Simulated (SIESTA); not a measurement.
Crystal: K2Se.

```
Se K
1.0
     0.00000    3.83800    3.83800
     3.83800    0.00000    3.83800
     3.83800    3.83800    0.00000
Se K
1 2
Direct
  0.00000 0.00000 0.00000
  0.75000 0.75000 0.75000
  0.25000 0.25000 0.25000
```

Base run:

```yaml
Program: SIESTA 5.4.2
Functional: vdW-DF-cx
Potentials_or_basis: PseudoDojo 0.4 standard (PBE files)
Basis: DZP (energy shift 0.003 Ry; two zetas on semicore shells; d shell added on K)
Grid_cutoff: 800 Ry
Energy_shift: 0.003 Ry
k_mesh: 6 × 6 × 6
Occupations: fermi-dirac, width 0.05 eV
Spin: no spin polarisation
```

Its results: band gap on the k mesh 2.25 eV, indirect (least direct gap 2.39 eV); pressure 0.0 GPa.

Question: The run is repeated on the same cell with these changes: functional from vdW-DF-cx to BLYP. What comes out?

Answer: Band gap on the k mesh 2.25 eV, indirect (least direct gap 2.39 eV); pressure 1.3 GPa.

Caveats: the potentials were made for another functional, which shifts forces and pressure; the basis of atomic orbitals isn't converged, which shifts pressures, moduli and gaps.

Wall-clock times with 3 atoms in the input: BLYP band structure, 45 s; vdW-DF-cx band structure, 96 s. They ran on one thread of Intel Xeon 6975P-C (Granite Rapids). Launch command of the longer: `siesta < K2Se.fdf > K2Se.out 2>&1`. Each time covers all that its run computed. The hosts were shared with other jobs, which can slow a run.
